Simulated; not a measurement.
Space group P-6m2 (No. 187). a = 2.739 Å, b = 2.739 Å, c = 4.187 Å, α = 90.00°, β = 90.00°, γ = 120.00°
| atom | site | symmetry | x | y | z |
| --- | --- | --- | --- | --- | --- |
| Li | 1b | -6m2 | 0.0000 | 0.0000 | 0.5000 |
| Pt | 1e | -6m2 | 0.6667 | 0.3333 | 0.0000 |

Equation of state of this LiPt structure (not necessarily the ground state), with shape and atoms relaxed at each volume where symmetry leaves them free. It has no gap at any of these volumes. Theory: DFT r2SCAN, scalar-relativistic, plane waves, PAW.

Plane waves to 500 eV, a k mesh through Γ of 18×18×10 on the computed 2-atom cell and Gaussian smearing (0.10 eV); no spin polarisation.

```json
{"V (Å³/atom)": "12.791", "E − E(largest V) (meV/atom)": "3.71", "P (GPa)": "8.27"}
{"V (Å³/atom)": "13.199", "E − E(largest V) (meV/atom)": "-11.48", "P (GPa)": "3.81"}
{"V (Å³/atom)": "13.608", "E − E(largest V) (meV/atom)": "-16.21", "P (GPa)": "0.00"}
{"V (Å³/atom)": "14.016", "E − E(largest V) (meV/atom)": "-11.95", "P (GPa)": "-3.26"}
{"V (Å³/atom)": "14.424", "E − E(largest V) (meV/atom)": "0.00", "P (GPa)": "-6.04"}
```

**Question.** Fit a third-order Birch–Murnaghan equation to E(V).

**Answer.** V0 = 13.61 Å³/atom, B0 = 117 GPa, B0' = 4.1.

Spin-orbit coupling is left out, which matters for the bands of heavy elements.

Cost: 5 runs of about 12 core-minutes in all, on Arm Neoverse N1 (shared hosts).